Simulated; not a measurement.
# KYS2: how the settings move a single-point run

Aim: see which settings change the result for KYS2, by how much, and at what cost.

Method: reference: DFT, r2SCAN, PAW with the program's default frozen-core files, scalar-relativistic.

## Step 1: Starting point

Symmetry: R-3m, No. 166, trigonal system. Conventional cell: a = 4.045 Å, b = 4.045 Å, c = 21.941 Å, α = 90.00°, β = 90.00°, γ = 120.00°. Around K (site symmetry -3m) lie 6 S at 3.19 Å. Y (site symmetry -3m) has 6 S at 2.77 Å as nearest neighbours. S (site symmetry 3m) has 3 Y at 2.77 Å and 3 K at 3.19 Å as nearest neighbours.

Coordinates:

```
K Y S
1.0
     2.02234    1.16760    7.31351
    -2.02234    1.16760    7.31351
     0.00000   -2.33520    7.31351
K Y S
1 1 2
Direct
  0.50000 0.50000 0.50000
  0.00000 0.00000 0.00000
  0.73423 0.73423 0.73423
  0.26577 0.26577 0.26577
```

## Step 2: The reference run

input.yaml

```yaml
crystal:
  lattice:
    - [2.0223385348, 1.1675976975, 7.31350573]
    - [-2.0223385348, 1.1675976975, 7.31350573]
    - [0.0, -2.3351953949, 7.31350573]
  atoms:
    - { symbol: K, position: [0.5, 0.5, 0.5] }
    - { symbol: "Y", position: [0.0, 0.0, 0.0] }
    - { symbol: S, position: [0.73422675, 0.73422675, 0.73422675] }
    - { symbol: S, position: [0.26577325, 0.26577325, 0.26577325] }
kpoints:
  mp_grid: { grid: [9, 9, 9] }
  band_path:
    path:
      - [0.0, 0.0, 0.0]
      - [0.5, 0.5, 0.5]
      - [0.8163413533, 0.1836586467, 0.5]
      - [0.5, -0.1836586467, 0.1836586467]
      - [0.5, 0.0, 0.0]
      - [0.0, 0.0, 0.0]
      - [0.3418293233, -0.3418293233, 0.0]
      - [0.6581706767, 0.0, 0.3418293233]
      - [0.5, 0.0, 0.5]
    npoints: 14
scf:
  occupations: { method: fermi_dirac, width: 0.01 }
hamiltonian:
  xc: r2scan
  pseudopotentials: { kind: paw }
output:
  forces: true
  stress: true
  eigenvalues: true
  efg: { contact_densities: true }
  populations: true
  bader: true
  dos: { projected: true, de: 0.2, e_range: [-14, 8] }
  write_density: true
  write_potential: true
  elf: true
  volumetric_format: npy
```

Run with:

```
$ dft run input.yaml --threads 1 --pin off --max-ram 4096MiB --backend cpu --events-out ev --progress --plain --runs-dir out
```

From the output:

```text
[...]
Basis set: ecut = 500 eV, 2637 PW (Γ), FFT grids on a1−a2, a2, −a2+a3, exchange–correlation on 120×240×120 points (64 copies of the dense FFT grid, shifted against one another)
[...]
k-points: 85 of 729
[...]
SCF iter   1: F=—  HF=-7222.569239 eV  |F-HF|=—  |Δ(HF+E_count)|=         —  Δρ=4.51e-3  dr2=2.50e-2  dr2_τ=1.78e-2  ethr=1.77e-3  ⟨swp⟩=6.5  Hψ=8628  notcnv=0
preconditioner: auto → Resta (q_TF=auto, 2.243 Å⁻¹)  ε∞=3.3  [insulator: Δε(μ)=2.825 eV  Ē_g=11.251 eV  σ=0.010 eV  W_gap=1.00  n_scr=22 (ndim 8)  ℏωp=17.1 eV  f_vac=0.029  D(μ)=0.00/eV (n_scr^D=0)  ε∞_Penn≈3.3]
SCF iter   2: F=—  HF=-7222.615517 eV  |F-HF|=—  |Δ(HF+E_count)|=   4.63e-2  Δρ=2.60e-3  dr2=6.52e-3  dr2_τ=2.03e-4  ethr=7.83e-5  ⟨swp⟩=3.6  Hψ=4067  notcnv=0
[...]
SCF iter   5: F=—  HF=-7222.614640 eV  |F-HF|=—  |Δ(HF+E_count)|=   1.79e-7  Δρ=2.53e-5  dr2=5.86e-7  dr2_τ=7.70e-8  ethr=5.41e-8  ⟨swp⟩=2.0  Hψ=2210  notcnv=0
SCF iter   6: F=-7222.614641 eV  HF=-7222.614641 eV  |F-HF|=1.13e-8  |Δ(HF+E_count)|=   4.65e-7  Δρ=5.18e-6  dr2=3.51e-8  dr2_τ=1.85e-9  ethr=3.13e-10  ⟨swp⟩=9.3  Hψ=12930  notcnv=0
[...]
SCF converged after 6 iterations
Free energy (F): -7222.614641 eV
[...]
E sigma→0 (E₀):  -7222.614641 eV
Fermi energy:    6.634937 eV
[...]
  P = ⅓ Tr σ = -0.0206 GPa (-0.206 kbar)
[...]
```

It took 56 s on 1 thread of Arm Neoverse V2, shared host.

## Step 3: Changing settings: occupations.width 0.025, ecutrho_ratio 12

input.yaml: that of step 2 with these lines changed.

```diff
@@ -25,3 +25,3 @@
 scf:
-  occupations: { method: fermi_dirac, width: 0.01 }
+  occupations: { method: fermi_dirac, width: 0.025 }
 hamiltonian:
@@ -35,7 +35,3 @@
   populations: true
-  bader: true
-  dos: { projected: true, de: 0.2, e_range: [-14, 8] }
-  write_density: true
-  write_potential: true
-  elf: true
-  volumetric_format: npy
+basis:
+  ecutrho_ratio: 12
```

Run with:

```
$ dft run input.yaml --threads 1 --pin off --max-ram 4096MiB --backend cpu --events-out ev --progress --plain --runs-dir out
```

What it wrote (excerpt; [...] marks lines left out):

```text
[...]
Y: output.efg is read without spin–orbit coupling, which moves field gradients at and beside such atoms by some per cent and up to a factor of two; PAW files take it under magnetization.noncollinear and magnetization.spin_orbit
[...]
Pseudopotentials: kind: paw
Pseudopotential: K, paw, valence charge 9, recommended cutoff 500 eV (meta_gga)
Pseudopotential: Y, paw, valence charge 11, recommended cutoff 500 eV (meta_gga)
Pseudopotential: S, paw, valence charge 6, recommended cutoff 500 eV (meta_gga)
Functional definition: r2SCAN
[...]
Crystal: 4 atoms, lattice volume = 103.615 Å³
Basis set: ecut = 500 eV, 2637 PW (Γ), FFT grids on a1−a3, a2−a3, a3, exchange–correlation on 216×216×400 points (64 copies of the dense FFT grid, shifted against one another)
Bands: 20, of which v1, the nominal top of the filled ones, is band 16 counted from 1 (15 counted from 0)
Symmetry: 12 space group operations
Space group: R-3m (ITA 166), of the structure as read, at distance tolerance 4.7e-5 Å
k-points: 85 of 729
[...]
SCF iter   1: F=—  HF=-7222.569347 eV  |F-HF|=—  |Δ(HF+E_count)|=         —  Δρ=4.51e-3  dr2=2.51e-2  dr2_τ=1.78e-2  ethr=1.77e-3  ⟨swp⟩=6.3  Hψ=8559  notcnv=0
[...]
SCF iter   6: F=-7222.614646 eV  HF=-7222.614646 eV  |F-HF|=1.08e-8  |Δ(HF+E_count)|=   4.68e-7  Δρ=5.12e-6  dr2=3.47e-8  dr2_τ=1.81e-9  ethr=3.13e-10  ⟨swp⟩=5.9  Hψ=7888  notcnv=0
[...]
NSCF: frozen V_eff on 113 k-points
[...]
  atom   1  K      0.00000000     0.00000000     0.00000000
  atom   2  Y     -0.00000000     0.00000000     0.00000000
  atom   3  S      0.00000000     0.00000000     0.00994426
  atom   4  S     -0.00000000    -0.00000000    -0.00994426
[...]
--- Stress (GPa, compression-positive) ---
       -0.039647       0.000000      -0.000000
        0.000000      -0.039647       0.000000
       -0.000000       0.000000       0.017372
  P = ⅓ Tr σ = -0.0206 GPa (-0.206 kbar)
--- PAW observables at the nuclei: V_zz in 10²¹ V/m², potentials from the cell's mean, atoms counted from 1 ---
  atom   1  K  V_zz =    -1.866893   η = 0.0000   by run symmetry: allowed
            electrostatic potential = -2065.624262 V   contact ρ = 34723.533047 e/Å³
  atom   2  Y  V_zz =    +2.116823   η = 0.0000   by run symmetry: allowed
            electrostatic potential = -5710.557534 V   contact ρ = 443558.549573 e/Å³
  atom   3  S  V_zz =    -0.111140   η = 0.0000   by run symmetry: allowed
            electrostatic potential = -1632.987939 V   contact ρ = 19734.906752 e/Å³
  atom   4  S  V_zz =    -0.111140   η = 0.0000   by run symmetry: allowed
            electrostatic potential = -1632.987939 V   contact ρ = 19734.906752 e/Å³
--- Band table (eV; the first three rows and the last of 85) ---
  k-point 0: bands = ["-37.5349", "-24.7488", "-16.9303", "-16.7756", "-16.7756", "-7.6605", "-7.4237", "-7.4237", "-6.5274", "-5.4634", "2.3796", "3.6554", "3.6554", "4.9845", "5.2489", "5.2489", "9.1987", "9.1987", "9.4424", "9.8400"]
[...]
--- Löwdin populations: 4 sites ---
  site symbol       q [e]
     0      K      8.2647
     1      Y     10.1754
     2      S      6.7167
     3      S      6.7167
  spilling = 0.003952 (of n_electrons = 32.000000)
```

Wall time 41 s (1 thread of Arm Neoverse V2, shared host).

Changing the smearing and numerical grids hardly moves the energy: 0.0 meV/atom.

## Step 4: Changing settings: mixing.algorithm msr1, mixing.beta 0.05, mixing.ndim 8, hubbard.sites [{species: Y, l: d, u_eff: 6.0}], hubbard.double_counting amf, ecutwfc 250 eV

input.yaml: that of step 2 with these lines changed.

```diff
@@ -26,2 +26,3 @@
   occupations: { method: fermi_dirac, width: 0.01 }
+  mixing: { algorithm: msr1, beta: 0.05, ndim: 8 }
 hamiltonian:
@@ -29,2 +30,3 @@
   pseudopotentials: { kind: paw }
+  hubbard: { sites: [{ species: "Y", l: d, u_eff: 6.0 }], double_counting: amf }
 output:
@@ -35,7 +37,3 @@
   populations: true
-  bader: true
-  dos: { projected: true, de: 0.2, e_range: [-14, 8] }
-  write_density: true
-  write_potential: true
-  elf: true
-  volumetric_format: npy
+basis:
+  ecutwfc: "250 eV"
```

Run with:

```
$ dft run input.yaml --threads 1 --pin off --max-ram 4096MiB --backend cpu --events-out ev --progress --plain --runs-dir out
```

What it wrote:

```text
Warning: basis.ecutwfc = 250 eV is below the records' recommended 500 eV, and the density's cutoff is lower with it unless basis.ecutrho_ratio is high enough to keep the records' density cutoff: compare with a run at a higher cutoff
basis.fft_grid_basis auto: the FFT boxes are laid along the combinations [[1, 0, -1], [0, 1, -1], [0, 0, 1]] of the cell's own vectors, 4.045, 4.045 and 7.677 Å long. The dense box has 24×24×40 points. Along the cell's own vectors, as sized, it would have 40×40×40, 2.78 times as many. Of the 12 symmetry operations that the crystal satisfies within crystal.symmetry.tolerance (time reversal apart; of a slab, those that keep its plane) the dense box along the cell's own vectors carries 12, and the one as laid loses 8 of those. basis.fft_grid_basis: typed keeps the cell's own vectors: state it where this run's energies or levels are differenced outside the engine with another run's, or held beside a run that keeps those vectors.
K: projections on atomic orbitals take those of the free atom [Ne] 3s2 3p6 4s1, of charge +0.00 (hamiltonian.pseudopotentials.projection_atoms); the dataset's partial waves leave at most 2.3e-7 of an orbital's norm unspanned inside its sphere
Y: projections on atomic orbitals take those of the free atom [Ar 3d10] 4s2 4p6 4d1 5s2, of charge +0.00 (hamiltonian.pseudopotentials.projection_atoms); the dataset's partial waves leave at most 3.7e-6 of an orbital's norm unspanned inside its sphere
S: projections on atomic orbitals take those of the free atom [Ne] 3s2 3p4, of charge +0.00 (hamiltonian.pseudopotentials.projection_atoms); the dataset's partial waves leave at most 1.6e-7 of an orbital's norm unspanned inside its sphere
Y: output.efg is read without spin–orbit coupling, which moves field gradients at and beside such atoms by some per cent and up to a factor of two; PAW files take it under magnetization.noncollinear and magnetization.spin_orbit
Engine: dft
[... 5 set-up lines as earlier in the session ...]
  parameter k0 = 0.174
  parameter k1 = 0.065
  parameter a1 = 4.9479
  exchange = r2scan_x(k0 = k0, k1 = k1, a1 = a1)
  correlation = r2scan_c
Crystal: 4 atoms, lattice volume = 103.615 Å³
Basis set: ecut = 250 eV, 937 PW (Γ), FFT grids on a1−a3, a2−a3, a3, exchange–correlation on 96×96×160 points (64 copies of the dense FFT grid, shifted against one another)
Bands: 20, of which v1, the nominal top of the filled ones, is band 16 counted from 1 (15 counted from 0)
[... 2 set-up lines as earlier in the session ...]
k-points: 85 of 729
Non-local potential: K, projectors of the file, l = 0: 3, l = 1: 2, l = 2: 2
Non-local potential: Y, projectors of the file, l = 0: 3, l = 1: 2, l = 2: 2, l = 3: 1
Non-local potential: S, projectors of the file, l = 0: 2, l = 1: 2, l = 2: 2
PAW form: soft (Blöchl's): semilocal exchange-correlation on the pseudo side does not see the compensation charge
PAW frozen core: K, regenerated for the run's functional (the file was generated under x = pbe(κ = 0.804, μ = 0.2195149727645171), c = pbe(β = 0.06672455060314922))
PAW frozen core: Y, regenerated for the run's functional (the file was generated under x = pbe(κ = 0.804, μ = 0.2195149727645171), c = pbe(β = 0.06672455060314922))
PAW frozen core: S, regenerated for the run's functional (the file was generated under x = pbe(κ = 0.804, μ = 0.2195149727645171), c = pbe(β = 0.06672455060314922))
PAW one-centre angular grid: K, 302 points (default); XC on 160 Gauss nodes
PAW one-centre angular grid: Y, 590 points (default); XC on 160 Gauss nodes
PAW one-centre angular grid: S, 302 points (default); XC on 160 Gauss nodes
Initial density: superposition of atomic densities (chi_scale 0.1, normalization cell, long waves of neutral atoms under a Hubbard term (reshape's long-wave potential 0.10 eV rms, cloud 3.08 Å wide))
Initial wavefunctions: pseudopotential atomic-orbital guess
Functional: x = r2scan, c = r2scan; τ floored in thin density (d = 2e-4 eV/Å³)
iter 1 solved again at ethr=2.49e-3 eV; its pass at ethr=3.10e-3 eV (dr2=7.98e-1 eV) is discarded
SCF iter   1: F=—  HF=-7222.131073 eV  |F-HF|=—  |Δ(HF+E_count)|=         —  Δρ=2.64e-2  dr2=7.97e-1  dr2_τ=2.50e-2  ethr=2.49e-3  ⟨swp⟩=1.0  Hψ=10741  notcnv=0
preconditioner: auto → Resta (q_TF=auto, 2.243 Å⁻¹)  ε∞=3.2  [insulator: Δε(μ)=2.704 eV  Ē_g=11.557 eV  σ=0.010 eV  W_gap=1.00  n_scr=22 (ndim 8)  ℏωp=17.1 eV  f_vac=0.000  D(μ)=0.00/eV (n_scr^D=0)  ε∞_Penn≈3.2]
SCF iter   2: F=—  HF=-7222.233108 eV  |F-HF|=—  |Δ(HF+E_count)|=   1.02e-1  Δρ=2.53e-2  dr2=7.36e-1  dr2_τ=1.98e-2  ethr=2.49e-3  ⟨swp⟩=2.0  Hψ=1846  notcnv=0
SCF iter   3: F=—  HF=-7222.419645 eV  |F-HF|=—  |Δ(HF+E_count)|=   1.87e-1  Δρ=9.13e-3  dr2=1.49e-1  dr2_τ=2.27e-2  ethr=2.30e-3  ⟨swp⟩=3.1  Hψ=4515  notcnv=0
SCF iter   4: F=—  HF=-7222.442462 eV  |F-HF|=—  |Δ(HF+E_count)|=   2.28e-2  Δρ=5.08e-3  dr2=4.71e-2  dr2_τ=1.11e-3  ethr=4.65e-4  ⟨swp⟩=2.5  Hψ=2515  notcnv=0
SCF iter   5: F=—  HF=-7222.440843 eV  |F-HF|=—  |Δ(HF+E_count)|=   1.62e-3  Δρ=9.01e-4  dr2=1.17e-3  dr2_τ=4.98e-5  ethr=1.47e-4  ⟨swp⟩=3.3  Hψ=3670  notcnv=0
SCF iter   6: F=—  HF=-7222.441303 eV  |F-HF|=—  |Δ(HF+E_count)|=   4.60e-4  Δρ=2.06e-4  dr2=5.50e-5  dr2_τ=5.44e-6  ethr=3.66e-6  ⟨swp⟩=2.3  Hψ=3113  notcnv=0
SCF iter   7: F=—  HF=-7222.441344 eV  |F-HF|=—  |Δ(HF+E_count)|=   4.04e-5  Δρ=4.55e-5  dr2=2.88e-6  dr2_τ=2.06e-7  ethr=1.72e-7  ⟨swp⟩=2.3  Hψ=2508  notcnv=0
SCF iter   8: F=-7222.441346 eV  HF=-7222.441346 eV  |F-HF|=4.37e-8  |Δ(HF+E_count)|=   2.36e-6  Δρ=9.85e-6  dr2=9.92e-8  dr2_τ=1.70e-8  ethr=3.13e-10  ⟨swp⟩=3.2  Hψ=7316  notcnv=0
the search or the solves at the SCF's close seem to have found levels that the self-consistency loop had missed (the run counts 1). By its estimate they hold under 1e-12 electrons; where the run keeps them, the occupations were computed again with them
SCF 1 converged in 8 iterations: F = -7222.441346 eV  dr2 = 9.92e-8
NSCF: frozen V_eff on 113 k-points
SCF converged after 8 iterations
Free energy (F): -7222.441346 eV
Harris-Foulkes:  -7222.441346 eV  (|F-HF|=4.37e-8)
Internal energy: -7222.441346 eV  (E = F + TS)
E sigma→0 (E₀):  -7222.441346 eV
Fermi energy:    6.819912 eV
--- Per-component energies (eV) ---
  E_band       = -248.895645
  E_kinetic    = 773.471139
  E_local      = -1478.433091  (includes V_loc(G=0)·N_el)
  E_nonlocal   = 118.017362
  E_hartree    = 496.020437
  E_xc         = -488.354516
  E_vxc        = -601.065059  (∫ρ·V_xc dr)
  E_hubbard    = -0.226221  (on-site DFT+U / exact-exchange correction)
  E_vhub       = -0.452470  (the Hubbard potential's part of the band-sum identity)
  E_paw        = -4848.247193  (= ΣΔE_a)
  E_vpaw       = -84.583822  (= ΣTr[D̂ρ^β])
  E_aug_tail   = -0.000104  (compensation charges beyond the density's cutoff)
  E_vtau       = 32.106458  (kinetic-family band-sum trace: ∫τ·v_τ [+ j·A + Jᵃ·Aᵃ] dr)
  E_ewald      = -1794.119486
  E_core_change = -0.569672  (= ΣΔE_core)
  E_smearing   = -0.000000  (= −TS)
  E_closure    = -0.000000  (closes the sum)
  Σ components = -7222.441346   (vs F -7222.441346, Δ=0.00e0)
DFT+U double counting: amf (around mean field; hamiltonian.hubbard.double_counting)
--- Forces (eV/Å), atoms counted from 1 ---
  atom   1  K      0.00000000     0.00000000    -0.00000000
  atom   2  Y     -0.00000000     0.00000000    -0.00000000
  atom   3  S      0.00000000    -0.00000000    -0.01897521
  atom   4  S     -0.00000000     0.00000000     0.01897521
  max |Σ_I F_I| component: 6.94e-18 eV/Å
--- Stress (GPa, compression-positive) ---
       -0.017352       0.000000      -0.000000
        0.000000      -0.017352      -0.000000
       -0.000000      -0.000000      -0.085638
  P = ⅓ Tr σ = -0.0401 GPa (-0.401 kbar)
--- PAW observables at the nuclei: V_zz in 10²¹ V/m², potentials from the cell's mean, atoms counted from 1 ---
  atom   1  K  V_zz =    -1.800845   η = 0.0000   by run symmetry: allowed
            electrostatic potential = -2065.163523 V   contact ρ = 34723.504717 e/Å³
  atom   2  Y  V_zz =    +2.270233   η = 0.0000   by run symmetry: allowed
            electrostatic potential = -5710.491572 V   contact ρ = 443557.918988 e/Å³
  atom   3  S  V_zz =    -0.559286   η = 0.0000   by run symmetry: allowed
            electrostatic potential = -1632.961876 V   contact ρ = 19734.360061 e/Å³
  atom   4  S  V_zz =    -0.559286   η = 0.0000   by run symmetry: allowed
            electrostatic potential = -1632.961876 V   contact ρ = 19734.360061 e/Å³
--- Band table (eV; the first three rows and the last of 85) ---
  k-point 0: bands = ["-37.4298", "-24.8235", "-16.8285", "-16.6684", "-16.6684", "-7.7069", "-7.4750", "-7.4750", "-6.5023", "-5.4499", "2.4723", "3.4995", "3.4995", "4.9833", "5.2467", "5.2467", "9.6208", "9.6208", "9.6876", "9.9862"]
  k-point 1: bands = ["-37.4291", "-24.8212", "-16.8222", "-16.6927", "-16.6724", "-7.6899", "-7.5241", "-7.4803", "-6.3932", "-5.5083", "2.5992", "3.4019", "3.5370", "4.7817", "5.0274", "5.1150", "9.5108", "9.8653", "9.8915", "10.3730"]
  k-point 2: bands = ["-37.4269", "-24.8155", "-16.8068", "-16.7525", "-16.6850", "-7.6528", "-7.6164", "-7.4979", "-6.1545", "-5.6368", "2.8736", "3.2391", "3.6241", "3.9479", "4.8385", "4.9762", "9.2493", "10.2064", "10.4804", "10.7203"]
  k-point 84: bands = ["-37.4292", "-24.8224", "-16.8226", "-16.6921", "-16.6720", "-7.7560", "-7.5160", "-7.4790", "-6.1050", "-5.7494", "2.9880", "3.2520", "3.5713", "4.5401", "4.7978", "5.0405", "9.4310", "9.9261", "10.1588", "10.5094"]
Occupation matrices written to <dir>
--- Löwdin populations: 4 sites ---
  site symbol       q [e]
     0      K      8.2535
     1      Y     10.1795
     2      S      6.7216
     3      S      6.7216
  spilling = 0.003867 (of n_electrons = 32.000000)
```

Wall time 16 s (1 thread of Arm Neoverse V2, shared host).

Changing the mixing, Hubbard U and cutoff moves the energy by +43.3 meV/atom, and the gap on the mesh goes from 2.78 to 3.15 eV. The U term adds an energy of its own, so the shift says nothing about which run is better. The log warns that the cutoff is under what these potentials recommend, so the shift holds truncation error.

## Step 5: Comparison

```tsv
run	ending	energy change	pressure (GPa)	gap (eV)	force (eV/Å)	cycles	time
reference	converged	0	0.0	2.78	0.01	6	56 s
1: occupations.width 0.025, ecutrho_ratio 12	converged	0.0 meV/atom (σ→0)	0.0	2.78	0.01	6	41 s
2: mixing.algorithm msr1, mixing.beta 0.05, mixing.ndim 8, hubbard.sites [{species: Y, l: d, u_eff: 6.0}], hubbard.double_counting amf, ecutwfc 250 eV	converged	+43.3 meV/atom (U changed: no physical gain or loss)	0.0	3.15	0.02	8	16 s
```

Times don't compare one to one where runs were asked for different outputs or read a saved state (see the inputs); cycles may leave out searches for a lower state.

Residual by cycle in the longest SCF loop of each run; runs are numbered as in the table. The quantity is the density residual dr2, in eV.

```tsv
cycle	reference	run 1	run 2
1	0.025	0.0251	0.797
2	0.00652	0.00652	0.736
3	1.4e-4	1.4e-4	0.149
4	1.7e-5	1.8e-5	0.0471
5	5.9e-7	5.9e-7	0.00117
6	3.5e-8	3.5e-8	5.5e-5
7	-	-	2.9e-6
8	-	-	9.9e-8
```

**Reading.** «occupations.width 0.025, ecutrho_ratio 12» leaves the energy as it was. Run 2 ran under the cutoff that the potentials recommend, as the log warns, so basis error is mixed into its values. A changed U is a change of model: its shifts are not errors of convergence. Of the variants the dearest is «occupations.width 0.025, ecutrho_ratio 12» (41 s), the cheapest «mixing.algorithm msr1, mixing.beta 0.05, mixing.ndim 8, hubbard.sites [{species: Y, l: d, u_eff: 6.0}], hubbard.double_counting amf, ecutwfc 250 eV» (16 s), on a shared host.
